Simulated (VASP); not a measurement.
Runs of VASP 6.6.1 on GaAs. The structure is hexagonal, space group P6_3mc (No. 186). The conventional cell has a = 3.994 Å, b = 3.994 Å, c = 6.586 Å, α = 90.00°, β = 90.00°, γ = 120.00°. As (site symmetry 3m) has 4 Ga at 2.45 to 2.46 Å as nearest neighbours. Around Ga (site symmetry 3m) lie 4 As at 2.45 to 2.46 Å. Measurements of this composition are mostly on another form, of space group No. 216.

```csv
task,level,cell,cutoff (eV),gap on the mesh (eV),pressure (GPa),relaxed volume (Å³/atom),largest force (eV/Å)
relaxation of cell and atoms,TPSS,relaxed,600,0.47,0.0,23.23,-
relaxation of cell and atoms,revTPSS,relaxed,600,0.69,0.0,(c),0.01
relaxation of cell and atoms,r2SCAN,relaxed,600,0.95,0.1,-,0.02
relaxation of cell and atoms,MS2,relaxed,600,(a),0.0,(b),0.01
band structure,revTPSS,as given,520,0.67,0.1,-,0.01
```

Alike in all rows: potentials or basis VASP PAW PBE potentials, release 64 (As, Ga_d); no spin polarisation; k mesh 8 × 8 × 4; smearing fermi-dirac 0.05 eV.

Task: Estimate the missing entries.

Result: (a) 0.92; (b) 22.62; (c) 22.69.

Caveats: the PAW data sets were made with another functional, which shifts forces and pressure a little; the relaxation stopped at its first step, so nothing moved (some runs).

A k mesh can miss the band edges, and the runs leave out spin-orbit coupling on As, Ga.

Wall-clock times with 4 atoms in the input: revTPSS cell relaxation, 12 min; r2SCAN cell relaxation, 12 min; revTPSS band structure, 15 min; MS2 cell relaxation, 18 min; TPSS cell relaxation, 20 min. They ran on one MPI rank of AMD EPYC 7R13 (Zen 3) or AMD EPYC 7R43 (Zen 3). Launch command: `mpirun -np 1 vasp_std > vasp.out`. Each time covers all that its run computed. The hosts were shared with other jobs.
